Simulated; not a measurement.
# One run on Fe (Fmmm): field of 500 T on the spins

Level of theory: DFT, LDA, PAW with the program's default frozen-core files, scalar-relativistic.

Command: `dft run input.yaml --threads 1 --pin off --max-ram 3072MiB --backend cpu --events-out ev --progress --plain --runs-dir out`

```yaml
crystal:
  lattice:
    - [1.7000753688, -1.7262356591, 0.0]
    - [1.7000753688, 1.7262356591, 0.0]
    - [0.0, 0.0, 3.7097032485]
  atoms:
    - { symbol: Fe, position: [0.5, 0.5, 0.5], spin: -1.4 }
    - { symbol: Fe, position: [0.0, 0.0, 0.0], spin: 1.4 }
magnetization:
  spin_polarized: true
  magnetic_field: 500
kpoints:
  mp_grid: { grid: [13, 13, 9] }
scf:
  occupations: { method: fermi_dirac, width: 0.08 }
  convergence: { dr2_threshold: 1.0e-10 }
  lower_state_search: "off"
hamiltonian:
  xc: lda
  pseudopotentials: { kind: paw }
output:
  forces: true
  stress: true
  eigenvalues: true
```

The program prints:

```
Engine: dft
Pseudopotentials: kind: paw
Pseudopotential: Fe, paw, valence charge 16, recommended cutoff 420 eV (normal), Fe.paw
Functional definition: SPW92
  exchange = slater_x
  correlation = pw_c
Crystal: 2 atoms, lattice volume = 21.774 Å³
Basis set: ecut = 420 eV, 413 PW (Γ)
Bands: 22, of which v1, the nominal top of the filled ones, is band 16 counted from 1 (15 counted from 0)
Symmetry: 8 space group operations
Space group: Cmmm (ITA 65), of the structure as read, at distance tolerance 2.8e-5 Å
Magnetic group: BNS 65.490 (UNI 588), of the structure as read, at distance tolerance 2.8e-5 Å
k-points: 245 of 1521
Non-local potential: Fe, projectors of the file, l = 0: 3, l = 1: 2, l = 2: 3, l = 3: 1
PAW form: soft (Blöchl's): semilocal exchange-correlation on the pseudo side does not see the compensation charge
PAW frozen core: Fe, regenerated for the run's functional, and the local potential with it (the file was generated under x = pbe(κ = 0.804, μ = 0.2195149727645171), c = pbe(β = 0.06672455060314922))
PAW one-centre angular grid: Fe, 590 points (default); XC on 64 Gauss nodes
Initial density: superposition of atomic densities (chi_scale 0.1, normalization cell)
Starting moments: Σ|m| = 2.8 μB on 2 of 2 sites
Magnetic field: 500 T along the axis of the moments, on the spin alone (28.9419 meV per μB along it)
Initial wavefunctions: pseudopotential atomic-orbital guess
Functional: x = slater, c = lda
SCF iter   1: F=—  HF=-8840.250152 eV  |F-HF|=—  |Δ(HF+E_count)|=         —  Δρ=6.83e-2 (↑6.01e-2 ↓6.83e-2)  dr2=1.94e0  dr2_m=7.35e-2  M=0.086 μB ∫|m|=2.475 μB  β_m=0.30  ethr=3.10e-3  ⟨swp⟩=4.3  Hψ=39271  notcnv=0
preconditioner: auto → none  [metal: Δε(μ)=0.003 eV  Ē_g=7.407 eV  σ=0.080 eV  W_gap=0.01  n_scr=6 (ndim 8)  ℏωp=31.8 eV  f_vac=0.000  D(μ)=2.96/eV (n_scr^D=36)  sad-step TF]
SCF iter   2: F=—  HF=-8839.915253 eV  |F-HF|=—  |Δ(HF+E_count)|=   3.35e-1  Δρ=2.94e-2 (↑2.33e-2 ↓2.94e-2)  dr2=3.06e-1  dr2_m=2.97e-2  M=0.083 μB ∫|m|=2.557 μB  β_m=1.00  ethr=3.10e-3  ⟨swp⟩=2.8  Hψ=20380  notcnv=0
SCF iter   3: F=—  HF=-8839.887319 eV  |F-HF|=—  |Δ(HF+E_count)|=   2.79e-2  Δρ=4.48e-2 (↑3.83e-2 ↓4.48e-2)  dr2=1.63e0  dr2_m=2.21e-2  M=0.277 μB ∫|m|=2.599 μB  β_m=0.30  ethr=9.55e-4  ⟨swp⟩=2.1  Hψ=16501  notcnv=0
[...]
SCF iter  18: F=—  HF=-8839.828190 eV  |F-HF|=—  |Δ(HF+E_count)|=   6.03e-8  Δρ=1.92e-5 (↑1.92e-5 ↓1.91e-5)  dr2=3.18e-7  dr2_m=8.00e-9  M=0.185 μB ∫|m|=2.875 μB  β_m=0.38  ethr=1.21e-9  ⟨swp⟩=1.5  Hψ=11981  notcnv=0
SCF iter  19: F=—  HF=-8839.828190 eV  |F-HF|=—  |Δ(HF+E_count)|=   1.17e-8  Δρ=4.12e-6 (↑4.12e-6 ↓3.63e-6)  dr2=7.52e-9  dr2_m=1.43e-9  M=0.185 μB ∫|m|=2.875 μB  β_m=0.51  ethr=9.95e-10  ⟨swp⟩=1.0  Hψ=10780  notcnv=0
SCF iter  20: F=—  HF=-8839.828190 eV  |F-HF|=—  |Δ(HF+E_count)|=  6.20e-10  Δρ=9.60e-7 (↑9.60e-7 ↓6.11e-7)  dr2=1.26e-10  dr2_m=8.87e-11  M=0.185 μB ∫|m|=2.875 μB  β_m=0.71  ethr=2.35e-11  ⟨swp⟩=1.0  Hψ=10783  notcnv=0
SCF iter  21: F=-8839.828190 eV  HF=-8839.828190 eV  |F-HF|=6.00e-11  |Δ(HF+E_count)|=  2.91e-11  Δρ=5.53e-7 (↑5.53e-7 ↓4.47e-7)  dr2=6.84e-11  dr2_m=2.30e-11  M=0.185 μB ∫|m|=2.875 μB  ethr=1.00e-12  ⟨swp⟩=3.1  Hψ=28886  notcnv=0
the search or the solves at the SCF's close seem to have found levels that the self-consistency loop had missed (the run counts 1). By its estimate they hold under 1e-12 electrons; where the run keeps them, the occupations were computed again with them
SCF 1 converged in 21 iterations: F = -8839.828190 eV  dr2 = 6.84e-11
  greatest PAW one-centre occupation: 1.001 electrons in one spin orbital (limit 2), on the Fe atom at site 1 (counted from 0), in its partial waves of l = 1
SCF converged after 21 iterations
Magnetization: 0.1854 μB (16.0927 up, 15.9073 down)
Absolute magnetization: 2.8745 μB (∫|ρ↑−ρ↓|, with the PAW one-centre terms)
Spin contamination: 0.9473 ħ² per cell (⟨S²⟩ above its minimum at these occupations)
Per-site moments (μB) at R_I (Å): [(-1.2926251880424287, 0.9994208313028974), (1.4767135526343727, 0.9994208313028974)]
Free energy (F): -8839.828190 eV
Harris-Foulkes:  -8839.828190 eV  (|F-HF|=6.00e-11)
Internal energy: -8839.770184 eV  (E = F + TS)
E sigma→0 (E₀):  -8839.799187 eV
Entropy (-TS):   -0.058006 eV (-29.003 meV/atom)
Fermi energy:    19.250339 eV
--- Per-component energies (eV) ---
  E_band       = -403.973295
  E_kinetic    = 705.416364
  E_local      = -4025.519528  (includes V_loc(G=0)·N_el)
  E_nonlocal   = 439.107782
  E_hartree    = 1687.130638
  E_xc         = -235.803643
  E_vxc        = -305.194072  (∫ρ·V_xc dr)
  E_paw        = -2607.694864  (= ΣΔE_a)
  E_vpaw       = -592.040647  (= ΣTr[D̂ρ^β])
  E_aug_tail   = 0.001579  (compensation charges beyond the density's cutoff)
  E_zeeman     = -0.005367  (= −μ_B·B·M)
  E_ewald      = -4803.206215
  E_core_change = 0.803071  (= ΣΔE_core)
  E_smearing   = -0.058006  (= −TS)
  E_closure    = -0.000000  (closes the sum)
  Σ components = -8839.828190   (vs F -8839.828190, Δ=0.00e0)
--- Forces (eV/Å), atoms counted from 1 ---
  atom   1  Fe     0.00000000     0.00000000     0.00000000
  atom   2  Fe     0.00000000     0.00000000     0.00000000
  max |Σ_I F_I| component: 2.52e-29 eV/Å
--- Stress (GPa, compression-positive) ---
      -19.356074       0.000000       0.000000
        0.000000     -20.952326       0.000000
        0.000000       0.000000     -26.523522
  P = ⅓ Tr σ = -22.2773 GPa (-222.773 kbar)
--- Band table (eV; the first three rows and the last of 490) ---
  k-point 0 ↑: bands = ["-68.0277", "-66.4498", "-34.4777", "-34.2796", "-34.2693", "-32.9030", "-32.7224", "-32.7198", "10.4223", "14.3199", "15.0737", "17.2109", "17.5112", "17.5980", "18.5906", "18.7066", "20.3341", "20.3854", "20.5502", "20.8182", "28.7829", "35.5884"]
  k-point 1 ↑: bands = ["-68.0275", "-66.4500", "-34.4745", "-34.2792", "-34.2690", "-32.9074", "-32.7228", "-32.7202", "10.5732", "14.3328", "15.1182", "17.1523", "17.5611", "17.6429", "18.5061", "18.7060", "20.2514", "20.2789", "20.2952", "20.5419", "29.5729", "35.8287"]
  k-point 2 ↑: bands = ["-68.0270", "-66.4505", "-34.4662", "-34.2783", "-34.2682", "-32.9184", "-32.7239", "-32.7211", "11.0162", "14.3207", "15.2443", "16.9914", "17.7022", "17.7698", "18.2046", "18.7182", "19.2216", "20.0313", "20.0547", "20.5206", "31.4651", "36.5240"]
  k-point 244 ↓: bands = ["-67.7352", "-66.2471", "-34.3727", "-34.3699", "-34.1527", "-32.9242", "-32.9157", "-32.7455", "14.9304", "15.9488", "16.1406", "16.2590", "17.2692", "17.4268", "18.4234", "19.5508", "19.9915", "21.0865", "26.5730", "27.7020", "27.9231", "29.2544"]
```

The log's space group differs from the title's, since the program also counts the typed moments and uses a tighter tolerance.

Site moments (μB): Fe1 -1.29, Fe2 1.48. Cell moment 0.19 μB.

The magnetic group in the log treats spin as a scalar label, without spin–orbit coupling.

The PAW files were made with PBE; the program remakes their cores once for the run's functional and then keeps them frozen. The runs typed with the search for lower states off end where their start leads. The magnetic state is the one that this cell and start allow. It needn't be the compound's measured order, which may need a larger cell or be absent.

It took 32 s on 1 thread of Arm Neoverse V1, with other jobs on the host, peak memory 0.44 GiB.
